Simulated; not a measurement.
How HfO2 relaxes around defects on Hf sites

Host: HfO2 (baddeleyite type, P2_1/c), a cell from the COD. Each run holds one defect in a supercell and relaxes the ions at the host's lattice; DFT with the program (plane waves and PAW, scalar-relativistic, PBE). Charged cells have a uniform background.

| defect | cell charge | atoms in the cell | neighbours in the host (Å) | after relaxing (Å) | change (%) | gap on the mesh (eV) |
| --- | --- | --- | --- | --- | --- | --- |
| Ti for Hf | 0 | 48 | 7 O at 2.03–2.25 | ? | ? | ? |
| Y for Hf | -1 | 48 | 7 O at 2.03–2.25 | 2.16–2.33 | +5.0 | 4.1 |
| Nb for Hf | +1 | 48 | 7 O at 2.03–2.25 | 1.93–2.23 | -3.0 | 3.1 |
| La for Hf | -1 | 48 | 7 O at 2.03–2.25 | 2.23–2.43 | +9.5 | 4.1 |
| Ce for Hf | 0 | 48 | 7 O at 2.03–2.25 | 2.13–2.37 | +5.3 | 2.2 |
| Ta for Hf | +1 | 48 | 7 O at 2.03–2.25 | 1.95–2.19 | -3.2 | 3.7 |

(1) Estimate the withheld values for Ti for Hf.

## Answers

(1) after relaxing (Å): 1.88–2.30; change (%): -2.4; gap on the mesh (eV): 2.9. The neighbours move outwards for Y for Hf (-1), La for Hf (-1) and Ce for Hf. They move inwards for Ti for Hf, Nb for Hf (+1) and Ta for Hf (+1). The widest shell is that of La for Hf (-1) (+9.5 %), the tightest that of Ta for Hf (+1) (-3.2 %). Over the substituted atoms the rank correlation of the mean distance with the covalent radius of the new atom is 0.77; the charge of the cells differs too.

A straight line through the other 5 rows, mean distance = 1.092 + 0.594 × covalent radius (rms miss 0.03 Å), gives 2.04 Å for covalent radius = 1.60, outside the range of the rows; the run gives 2.09 Å, no farther from the line than the rows themselves.

The perfect cells hold 48 atoms, so the defects feel their images. The calculated pressure of the neutral cells reaches 8 GPa. The atoms started on their sites, so minima off the site may be missed. Runs in which the defect rebuilt its surroundings (a neighbour moved by more than 0.75 Å, or the shell split) are left out, so the table shows the tamer cases.

Cost: 6 timed runs behind this (inputs of 48 atoms) took 6.9 to 20 min of wall time each (median 9.2 min), on 4 threads of various Arm Neoverse and Intel Xeon processors. Launch command: `dft run input.yaml --threads 4 --pin off --max-ram 8192MiB --backend cpu --events-out ev --progress --plain --runs-dir out`. The machines were shared, so the times are rough. The program was a development build.
